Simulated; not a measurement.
Computed with an electronic-structure code, DFT PBE, scalar-relativistic, plane waves, PAW. Settings: cutoff 420 eV, Γ-centred meshes spaced at most about 0.3 Å⁻¹ (2π included), Gaussian smearing. Collinear spin in cells that started with moments and kept them past the coarse steps, no spin elsewhere.

All energies are static (0 K, no zero-point motion). Lower structures may exist.

Question: Which of these relaxed structures of WBr4 is the lowest in energy?
A.

```cif
data_structure
_symmetry_space_group_name_H-M 'R3m:H'
_symmetry_Int_Tables_number 160
_cell_length_a 8.4218
_cell_length_b 8.4218
_cell_length_c 14.1152
_cell_angle_alpha 90.000
_cell_angle_beta 90.000
_cell_angle_gamma 120.000
_cell_volume 867.02
loop_
_atom_site_label
_atom_site_type_symbol
_atom_site_symmetry_multiplicity
_atom_site_Wyckoff_symbol
_atom_site_fract_x
_atom_site_fract_y
_atom_site_fract_z
_atom_site_occupancy
W1 W 3 a 0.33333 0.66667 0.21071 1
Br1 Br 3 a 0.33333 0.66667 0.38006 1
Br2 Br 9 b 0.17853 0.82147 0.15451 1
```

B.

```cif
data_structure
_symmetry_space_group_name_H-M 'C2/m'
_symmetry_Int_Tables_number 12
_cell_length_a 13.9898
_cell_length_b 6.8742
_cell_length_c 9.1336
_cell_angle_alpha 90.000
_cell_angle_beta 128.649
_cell_angle_gamma 90.000
_cell_volume 685.99
loop_
_atom_site_label
_atom_site_type_symbol
_atom_site_symmetry_multiplicity
_atom_site_Wyckoff_symbol
_atom_site_fract_x
_atom_site_fract_y
_atom_site_fract_z
_atom_site_occupancy
W1 W 4 g 0.00000 0.69928 0.00000 1
Br1 Br 8 j 0.99200 0.73685 0.72499 1
Br2 Br 4 i 0.30654 0.00000 0.82311 1
Br3 Br 4 i 0.65919 0.50000 0.14565 1
```

Answer: B. It has space group C2/m (No. 12); the next, A, with space group R3m (No. 160), lies 152 meV/atom higher. Largest moments: B no spin, A 1.1 μB. Counting Br atoms around W (those within 1.25 times the shortest such distance or 1.15 times the sum of covalent radii), the lowest has W 6 and the next has W 4.

Weakly bound directions are ill-defined at this level, which has no dispersion term (C2/m, R3m), and this can change margins and order among such cells. These runs have no spin–orbit coupling, which can matter for W. Another magnetic order may lie lower. The C2/m cell at 34.3 Å³/atom was relaxed from a Materials Project cell. Cells relaxed within their symmetry can be saddle points. Some structure types and database cells were kept out of the candidates from the start, so a known form may be missing.

Of two of the runs behind this (PBE cell relaxation; inputs of 5 to 10 atoms), the shorter took 2 min of wall time and the longer 20 min, on one thread of Arm Neoverse V2. Launch command: `dft run input.yaml --threads 1 --pin off --max-ram 2560MiB --backend cpu --events-out ev --progress --plain --runs-dir out`. The hosts were shared, and the program was a development build.
